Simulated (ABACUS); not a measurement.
TiAs under changes of volume

One of the cells (17.739 Å³/atom); the others are scaled copies at fixed shape and fractional positions:

```
CELL_PARAMETERS angstrom
3.65000 0.00000 0.00000
-1.82500 3.16099 0.00000
0.00000 0.00000 12.30000
ATOMIC_POSITIONS crystal
As 0.66667 0.33333 0.25000
As 0.33333 0.66667 0.75000
As 0.00000 0.00000 0.50000
As 0.00000 0.00000 0.00000
Ti 0.66667 0.33333 0.87500
Ti 0.33333 0.66667 0.37500
Ti 0.66667 0.33333 0.62500
Ti 0.33333 0.66667 0.12500
```

| Property | Result |
| --- | --- |
| Program | ABACUS 3.10.1 |
| Functional | PBEsol |
| Potentials or basis | PseudoDojo NC SR 0.4.1 PBEsol standard |
| Cutoff | 1143 eV |
| Density cutoff | 4572 eV |
| Basis | plane waves |
| k mesh | 8 × 8 × 3 |
| Occupations | fermi-dirac, width 0.05 eV |
| Spin | no spin polarisation |

```csv
volume (Å³/atom),energy over the lowest point (meV/atom),pressure (GPa),largest force (eV/Å)
16.675,?,?,?
17.030,0.00,-1.3,1.031
17.384,5.70,-3.7,0.960
17.739,16.53,-5.9,0.892
18.094,31.97,-7.9,0.828
18.449,51.53,-9.7,0.769
18.803,74.76,-11.2,0.714
```

Problem. What does the run at 16.675 Å³/atom give?

Solution. Energy over the lowest point 0.04 meV/atom; pressure 1.5 GPa; largest force 1.109 eV/Å.

Worked out: A Birch-Murnaghan fit of order 3 (a polynomial in V^(-2/3)) to the other rows has its minimum at 16.85 Å³/atom, just outside them, with B0 = V·E''(V) = 129 GPa and B' = 4.1 at fixed shape and positions, which overstates the stiffness. It gives -0.03 meV/atom at 16.675 Å³/atom, against the run's 0.04, and -dE/dV = 1.4 GPa, against 1.5.

Energies are extrapolated to zero smearing.

Caveats: there are fewer bands than atomic start orbitals, so a level may be missed at k points of high symmetry; forces of over 1 eV/Å show positions far from the minimum, so gaps and moduli don't describe the material at rest (some runs).

Run times: 7 timed runs behind this (PBEsol equation of state; inputs of 8 atoms) took 78 s to 1.7 min of wall time each (median 96 s), on 4 MPI ranks of Intel Xeon 6975P-C (Granite Rapids). Launch command: `OMP_NUM_THREADS=1 mpirun -np 4 abacus > log`. The hosts were shared with other jobs, which can slow a run.
